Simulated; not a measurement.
# A sublattice moved along a line in ZrO2

Level of theory: DFT PBE, scalar-relativistic, plane waves, PAW. Cutoff 420 eV, Γ-centred 6×6×4 k-points, Gaussian smearing of 0.05 eV. No spin polarisation. Energies are free energies at this smearing, counted from the undisturbed cell; pressure is positive in compression.

The starting cell (relaxed at this level; this form isn't the usual structure):

```
CELL_PARAMETERS angstrom
3.62107 0.00000 0.00000
0.00000 3.62107 0.00000
0.00000 0.00000 5.28246
ATOMIC_POSITIONS crystal
Zr 0.00000 0.00000 0.00000
Zr 0.50000 0.50000 0.50000
O 0.00000 0.50000 0.19279
O 0.00000 0.50000 0.69279
O 0.50000 0.00000 0.30721
O 0.50000 0.00000 0.80721
```

Every Zr atom is moved by x along the Cartesian unit vector (0.707, 0.707, 0.000); the cell and all other atoms stay fixed.

| x (Å) | ΔE (meV/cell) |
| --- | --- |
| -0.5000 | 2634.7 |
| -0.2500 | 532.5 |
| 0.0000 | 0.0 |
| 0.0625 | 29.6 |
| 0.1250 | 121.7 |
| 0.1875 | 285.1 |
| 0.3125 | 878.3 |
| 0.3750 | 1336.7 |
| 0.4375 | 1919.6 |

(1) Predict the gap on the mesh (eV) at each point.

Answers

(1)
```
  x (Å) gap on the mesh (eV)
-0.5000                  3.84
-0.2500                  4.42
 0.0000                  4.06
 0.0625                  4.12
 0.1250                  4.29
 0.1875                  4.49
 0.3125                  4.24
 0.3750                  4.09
 0.4375                  3.96
```

Time and hardware: 9 of the runs behind this (PBE single point; inputs of 6 atoms) needed 1.1 to 9.4 s of wall time each (median 6.5 s), on 1 to 2 threads of Arm Neoverse V1 or Intel Xeon Platinum 8488C (Sapphire Rapids). Launch command of the longest: `dft run input.yaml --threads 1 --pin off --max-ram 2560MiB --backend cpu --events-out ev --progress --plain --runs-dir out`. The hosts were shared with other jobs. The program was a development build.
